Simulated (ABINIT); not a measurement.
InAs, 4 atoms in the cell. It takes space group P6_3mc (No. 186, hexagonal). Conventional cell: a = 4.311 Å, b = 4.311 Å, c = 7.089 Å, α = 90.00°, β = 90.00°, γ = 120.00°. In (site symmetry 3m) is surrounded by 4 As at 2.64 to 2.65 Å. As (site symmetry 3m) is surrounded by 4 In at 2.64 to 2.65 Å. Measurements of this composition are mostly on another form, of space group No. 216.

* Program: ABINIT 10.8.3 (patched build)
* Task: single point
* Functional: PBE
* Potentials or basis: PseudoDojo NC SR PBE v0.4.1 standard
* Cutoff: 1034 eV
* k mesh: 5 × 5 × 3
* Occupations: fermi-dirac, width 0.05 eV
* Spin: no spin polarisation

Potentials or basis: PseudoDojo NC SR PBE v0.4.1 standard.

Command:

```console
$ mpirun --bind-to none -np 4 abinit run.abi > log 2>&1
```

Hardware: 4 MPI ranks on AMD EPYC 9R14 (Zen 4), with other jobs on the host.

Question: How long does it take, and how much memory?

Answer: Wall time 37 s on 4 MPI ranks on AMD EPYC 9R14 (Zen 4), with other jobs on the host, peak memory 0.48 GiB a rank. Counts: scf iterations 16, mpi ranks 4, k points 10, bands 34, plane waves 8632.
